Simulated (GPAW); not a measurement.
# Bi (R-3m) in GPAW: equation of state with r2SCAN

Aim: the equation of state of Bi with r2SCAN.

All numbers are computed with GPAW 26.7.0; they aren't measurements. Logs are shortened: lines on timing, memory, paths and dates and some standing lists are left out, and cuts for length are marked. The log counts tension as positive stress, the text compression.

## 1. The crystal as given

Symmetry: R-3m, No. 166, trigonal system. Conventional cell: a = 4.535 Å, b = 4.535 Å, c = 11.814 Å, α = 90.00°, β = 90.00°, γ = 120.00°. Around Bi (site symmetry 3m) lie 6 Bi at 3.06 to 3.52 Å.

## 2. Equation of state, r2SCAN

Contents of run.py:

```python
from ase import Atoms
from ase.eos import EquationOfState
from ase.io import Trajectory
from ase.units import GPa
from ase.parallel import parprint
from gpaw import GPAW, PW

atoms = Atoms(['Bi', 'Bi'],
              cell=[[2.2675, 1.3091417354, 3.938],
                    [-2.2675, 1.3091417354, 3.938],
                    [0.0, -2.6182834708, 3.938]],
              scaled_positions=[[0.766, 0.766, 0.766],
                                [0.234, 0.234, 0.234]],
              pbc=True)

traj = Trajectory('eos.traj', 'w')
volumes, energies = [], []
for x in [0.94, 0.96, 0.98, 1.0, 1.02, 1.04, 1.06]:
    a = atoms.copy()
    a.set_cell(atoms.cell * x**(1 / 3), scale_atoms=True)
    calc = GPAW(mode=PW(600),
                xc='MGGA_X_R2SCAN+MGGA_C_R2SCAN',
                kpts={'size': (6, 6, 6), 'gamma': True},
                occupations={'name': 'fermi-dirac', 'width': 0.05},
                nbands=25,
                convergence={'density': 1e-05, 'energy': 1e-05},
                maxiter=150,
                txt=f'eos-{x:.2f}.txt')
    a.calc = calc
    energies.append(a.get_potential_energy(force_consistent=True))
    volumes.append(a.get_volume())
    p = -a.get_stress()[:3].mean() / GPa
    calc.write(f'eos-{x:.2f}.gpw')
    traj.write(a)
    parprint(f'{x:.2f} {volumes[-1]:10.4f} A^3 {energies[-1]:14.6f} eV {p:9.3f} GPa', flush=True)

v0, e0, B = EquationOfState(volumes, energies, eos='birchmurnaghan').fit()
parprint(f'V0 = {v0:.4f} A^3, E0 = {e0:.6f} eV, B0 = {B / GPa:.2f} GPa')
```

Potentials or basis: GPAW PAW data sets (gpaw-data 1.2.1), pw.

Run with:

```bash
> OMP_NUM_THREADS=1 mpirun -n 4 gpaw python run.py
```

The program printed:

```text
__  _  _
 | _ |_)|_||  |
 |__||  | ||/\| - 26.7.0

Input parameters:
  mode=PW(ecut=600.0),
  convergence={'density': 1e-05, 'energy': 1e-05},
  kpts=MonkhorstPack(size=(6, 6, 6), gamma=True),
  maxiter=150,
  nbands=25,
  occupations=Occupations(name='fermi-dirac', width=0.05),
  xc=XC(name='MGGA_X_R2SCAN+MGGA_C_R2SCAN')

Diagonalizing LCAO Hamiltonian
Converting LCAO to pw mode

       Bi

       Bi

Atoms  # Å, Bohr magnetons
|   | symbol |         x |        y |        z |    initial magnetic moments |
|---|--------|-----------|----------|----------|-----------------------------|
| 0 |     Bi |  0.000000 | 0.000000 | 8.927218 | ( 0.0000,  0.0000,  0.0000) |
| 1 |     Bi | -0.000000 | 0.000000 | 2.727114 | ( 0.0000,  0.0000,  0.0000) |

Unit cell  # Å
| periodic |         x |         y |        z |  lengths |    angles |
|----------|-----------|-----------|----------|----------|-----------|
|      yes |  2.236854 |  1.291448 | 3.884777 | 4.665067 | 57.304234 |
|      yes | -2.236854 |  1.291448 | 3.884777 | 4.665067 | 57.304234 |
|      yes |  0.000000 | -2.582897 | 3.884777 | 4.665067 | 57.304234 |

Number of symmetries: 12
Symmetry operations  # r_c * U_cc + t_c -> r_c
|    | kind |            matrix            |
|----|------|------------------------------|
|  0 |  E   |  1, 0, 0,  0, 1, 0,  0, 0, 1 |
|  1 |  σ   |  1, 0, 0,  0, 0, 1,  0, 1, 0 |
|  2 |  σ   |  0, 1, 0,  1, 0, 0,  0, 0, 1 |
|  3 |  C3  |  0, 1, 0,  0, 0, 1,  1, 0, 0 |
|  4 |  C3  |  0, 0, 1,  1, 0, 0,  0, 1, 0 |
|  5 |  σ   |  0, 0, 1,  0, 1, 0,  1, 0, 0 |
|  6 |  C2  |  0, 0,-1,  0,-1, 0, -1, 0, 0 |
|  7 |  S6  |  0, 0,-1, -1, 0, 0,  0,-1, 0 |
|  8 |  S6  |  0,-1, 0,  0, 0,-1, -1, 0, 0 |
|  9 |  C2  |  0,-1, 0, -1, 0, 0,  0, 0,-1 |
| 10 |  C2  | -1, 0, 0,  0, 0,-1,  0,-1, 0 |
| 11 |  i   | -1, 0, 0,  0,-1, 0,  0, 0,-1 |

BZ-sampling:
  Number of BZ points: 216
  Number of IBZ points: 32

  Monkhorst-Pack size: [6, 6, 6]
  Monkhorst-Pack shift: [0.08333333333333333, 0.08333333333333333, 0.08333333333333333]

K-points  # in reciprocal-cell coordinates
|     |                                coordinates |     weight |
|-----|--------------------------------------------|------------|
|   0 | (  0.00000000,   0.00000000,   0.00000000) | 0.00462963 |
|   1 | (  0.16666667,   0.00000000,  -0.16666667) | 0.02777778 |
|   2 | (  0.16666667,   0.00000000,   0.00000000) | 0.02777778 |
|   3 | (  0.16666667,   0.16666667,  -0.16666667) | 0.02777778 |
|   4 | (  0.16666667,   0.16666667,   0.00000000) | 0.02777778 |
|   5 | (  0.16666667,   0.16666667,   0.16666667) | 0.00925926 |
|   6 | (  0.33333333,  -0.16666667,  -0.16666667) | 0.02777778 |
|   7 | (  0.33333333,   0.00000000,  -0.33333333) | 0.02777778 |
|   8 | (  0.33333333,   0.00000000,  -0.16666667) | 0.05555556 |
|   9 | (  0.33333333,   0.00000000,   0.00000000) | 0.02777778 |
| ... |                                            |            |
|  31 | (  0.50000000,   0.50000000,   0.50000000) | 0.00462963 |

Plane wave coefficients: 2264
Cutoff: 600.0 eV

Spin-components: 1 (collinear spins)
Bands:           25
Projectors:      12
Spin-degeneracy: 2
Datatype:        complex128

Parallelization:
  kpt:    4
  domain: 1
  band:   1

Density:
  Valence electrons: 30.0
  Components: 1
  Grid points: [27 27 27]
  Charge: 0.0  # |e|

Potential:
  Grid points: [27 27 27]

species:
  Bi:
    name:    Bismuth
    Z:       83.0
    valence: 15
    core:    68
    charge:  0.0  # [|e|]
    compensation charges:
      type: gauss
      rc: 0.38  # [Å]
      lmax: 2
    cutoffs:
      filter: 2.23  # [Å]
      core: 2.33  # [Å]
    projectors
    | kind |    occ | energy [eV] | rcut [Å] |
    |------|--------|-------------|----------|
    |   6s |  2.000 |     -14.385 |    1.286 |
    |   6p |  3.000 |      -4.580 |    1.275 |
    |   5d | 10.000 |     -27.119 |    1.349 |
    |    s |        |      12.827 |    1.286 |
    |    p |        |      22.631 |    1.275 |
    |    d |        |       0.093 |    1.349 |

    Using partial waves for Bi as LCAO basis

Reference energy: -1169696.765905  # eV

eigensolver:
  PPCG
  Converge bands: occupied
  niter=2

density mixing:
  MSR1-Mixer
  Pratt-step length: 0.05
  Maximum mixing coefficient: 0.75
  Old densities: 10
  SVD Regularization: 0.005
  Good broyden scale: 1.0
  Trust region scale: 1.0
  Backstep threshold: 4.0
  History deletion threshold: 6.0
  Fourier metric: weight=20.0, sigma=0.015

occupation numbers:
  Fermi-Dirac:
    width: 0.0500  # eV

poisson solver:
  ecut: 4800.0  # eV

xc functional:
  name: MGGA_X_R2SCAN+MGGA_C_R2SCAN with 2 nearest neighbor stencil

convergence criteria:
- Maximum integral of absolute [dens]ity change: 1e-05 electrons / valence electron
- Maximum [total energy] change in last 3 cyles: 1e-05 eV / valence electron
- Maximum integral of absolute [eigenst]ate change: 4e-08 eV^2 / valence electron
maximum number of iterations: 150

SCF iterations
|iter     | |      energy | eigst |  dens |
|---------|-|-------------|-------|-------|
|iter:   1| |  -48.430678 | -0.27 |       |
|iter:   2| |  -43.418459 | -2.07 | -1.74 |
|iter:   3| |  -43.506333 | -2.16 | -1.72 |
|iter:   4| |  -43.537412 | -2.59 | -1.82 |
|iter:   5| |  -43.479482 | -2.81 | -1.75 |
|iter:   6| |  -43.478086 | -4.08 | -2.20 |
|iter:   7| |  -43.477787 | -4.19 | -2.49 |
|iter:   8| |  -43.477740 | -5.74 | -3.29 |
|iter:   9| |  -43.477739c| -6.95 | -4.11 |
|iter:  10| |  -43.477738c| -7.86c| -4.38 |
|iter:  11| |  -43.477738c| -7.65c| -4.97 |
|iter:  12| |  -43.477738c| -8.62c| -5.76c|

Converged in 12 steps
Energy contributions relative to reference atoms: (reference = -1169696.765905)

Energy contributions:
  Kinetic:          42.236334
  Coulomb:         -38.792648
  Zero:             -2.696705
  External:          0.000000
  Xc:              -44.223056
  Entropy:          -0.003328
  Spinorbit:         0.000000
  ----------------------------
  Free energy:     -43.479402
  Extrapolated:    -43.477738

dipole moment: (-0.000000, 0.000000, 0.000006)  # |e|*Ang

Fermi level: 6.498
Eigenvalues  # (at kpt = [0.000, 0.000, 0.000])
| band index |      eig [eV] | occ [0-2] |
|------------|---------------|-----------|
|          0 |       -17.456 |     2.000 |
|        ... |               |           |
|          7 |       -17.027 |     2.000 |
|          8 |       -16.881 |     2.000 |
|          9 |       -16.881 |     2.000 |
|         10 |        -7.382 |     2.000 |
|         11 |        -0.718 |     2.000 |
|         12 |         4.805 |     2.000 |
[... 8 lines left out ...]
|         21 |        13.383 |     0.000 |
|         22 |        13.593 |     0.000 |
|        ... |               |           |
|         24 |        14.931 |     0.000 |

No gap
No difference between direct/indirect transitions

Stress tensor  # eV/Ang^3
|         x |         y |         z |
|-----------|-----------|-----------|
| -0.022704 | -0.000000 |  0.000000 |
|  0.000000 | -0.022704 |  0.000000 |
|  0.000000 |  0.000000 | -0.023706 |

# Writing to eos-0.96.gpw (mode='')
```

It took 4.5 min on 4 MPI ranks of Intel Xeon Platinum 8375C at 2.90GHz (Ice Lake), shared host; peak memory 0.86 GiB.

Results:

- Equilibrium volume: 36.00 Å³/atom (rough: see the caveat)
- Bulk modulus at fixed shape and positions: 47 GPa (rough)

Energy against volume, from the lowest point:
```tsv
volume (Å³/atom)	energy (meV/atom)
32.965	44.40
33.667	25.16
34.368	11.74
35.070	3.53
35.771	0.00
36.472	0.65
37.174	5.05
```

Caveat: the cell was scaled at fixed shape and fractional positions, which overstates the stiffness of a crystal with free parameters, most of all of layers and chains; the PAW data sets were made with another functional, which shifts forces and pressure a little; spin-orbit coupling is left out, which moves the levels of the heavy elements.
